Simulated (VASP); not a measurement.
Set up this calculation in VASP 6.6.1, as the native input.

```yaml
Task: relaxation of cell and atoms
Functional: PBE
Potentials_or_basis: VASP PAW PBE potentials, release 64 (Mg, Se)
Cutoff: 600 eV
k_mesh: 8 × 8 × 8
Occupations: gaussian, width 0.02 eV
Spin: no spin polarisation
Dipole_correction: no
Further_INCAR_settings: ALGO = Normal; EDIFF = 1e-06; IBRION = 2; EDIFFG = -0.005; NSW = 100; ISIF = 3
```

The structure of MgSe lies in POSCAR:

```
MgSe
1.0
    0.0000000000      2.7337235204      2.7337235204
    2.7337235204      0.0000000000      2.7337235204
    2.7337235204      2.7337235204      0.0000000000
Mg Se
1 1
Direct
    0.0000000000      0.0000000000      0.0000000000
    0.5000000000      0.5000000000      0.5000000000
```

The cell comes from a database or a generator and needn't be the stable form of this composition.

These files were run (other wordings do the same):

INCAR

```
ALGO = Normal
EDIFF = 1E-6
EDIFFG = -0.005
ENCUT = 600
GGA = PE
IBRION = 2
ISIF = 3
ISMEAR = 0
LASPH = T
LCHARG = F
LREAL = F
LWAVE = F
NELM = 100
NSW = 100
PREC = Accurate
SIGMA = 0.02
```

KPOINTS

```
k-points
0
Gamma
  8 8 8
```

Potentials or basis: VASP PAW PBE potentials, release 64 (Mg, Se).

Launch:

```console
$ cat potpaw_PBE.64/Mg/POTCAR potpaw_PBE.64/Se/POTCAR > POTCAR
$ mpirun -np 1 vasp_std > vasp.out
```

Results of the run:

```
Relaxed volume                         : 20.84 Å³/atom
Relaxed cell                           : a = 3.892 Å, b = 3.892 Å, c = 3.892 Å, α = 60.00°, β = 60.00°, γ = 60.00°
Space group after relaxing (to 0.05 Å) : Fm-3m (No. 225)
Energy gained by relaxing              : 1.6 meV/atom
Ionic steps                            : 3
Pressure after relaxing                : 0.0 GPa
Band gap on the k mesh                 : 1.75 eV, indirect (least direct gap 2.40 eV)
```

It took 17 s on 1 thread of AMD EPYC 7R13 Processor (Zen 3) (shared host), peak memory 0.16 GiB.
